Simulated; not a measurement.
## Calculated field gradients at the nuclei for HgTe

The cell is a computed structure from the Materials Project (it need not be an observed phase), taken as it stands.

Space group P3_221 (No. 154); a = 4.6629, c = 10.4080 Å, γ = 120.00°.

```
site  Wyckoff  site symmetry       x       y       z
  Hg       3a            .2.  0.6883  0.6883  0.0000
  Te       3b            .2.  0.5137  0.5137  0.5000
```

One atom of each set is listed.

Computed with an electronic-structure code: DFT, PBE, plane waves and PAW (field gradients read without the response of the frozen cores, which leaves them typically 4 to 6 % off), scalar-relativistic, 420 eV cutoff, Γ-centred 7×7×3 k-points, Fermi–Dirac smearing 0.02 eV.

Conventions: |V_zz| ≥ |V_yy| ≥ |V_xx|, η = (V_xx − V_yy)/V_zz, C_Q = eQV_zz/h. ν_Q = 3|C_Q|/[2I(2I − 1)].

²⁰¹Hg: I = 3/2, Q = 387.0 mb. Quadrupole moments are those of Pyykkö's year-2017 table.

| site | atoms | first shell | C_Q (MHz) | η | ν_Q (MHz) |
| --- | --- | --- | --- | --- | --- |
| Hg | 3 | 2 Te at 2.72 Å, angle 169°; also 2 Te at 3.34 Å | -404 | 0.08 | 202 |

At Hg V_zz points along the line of its two bonds (within 1°).

Te has no stable isotope with a ground-state quadrupole moment in the table, so these sites are left out.

Spin–orbit coupling is left out, which by the program's warning shifts gradients at and beside heavy atoms such as Hg by some per cent, and by up to a factor of two.

Timing: the run behind this (6 atoms in its input) needed 12 s of wall time on one thread of Intel Xeon 6975P-C (Granite Rapids), with a peak memory of 0.55 GiB. Command: `dft run input.yaml --threads 1 --pin off --max-ram 3072MiB --backend cpu --events-out ev --progress --plain --runs-dir out`. The host was shared, so the time is rough. The program was a development build.
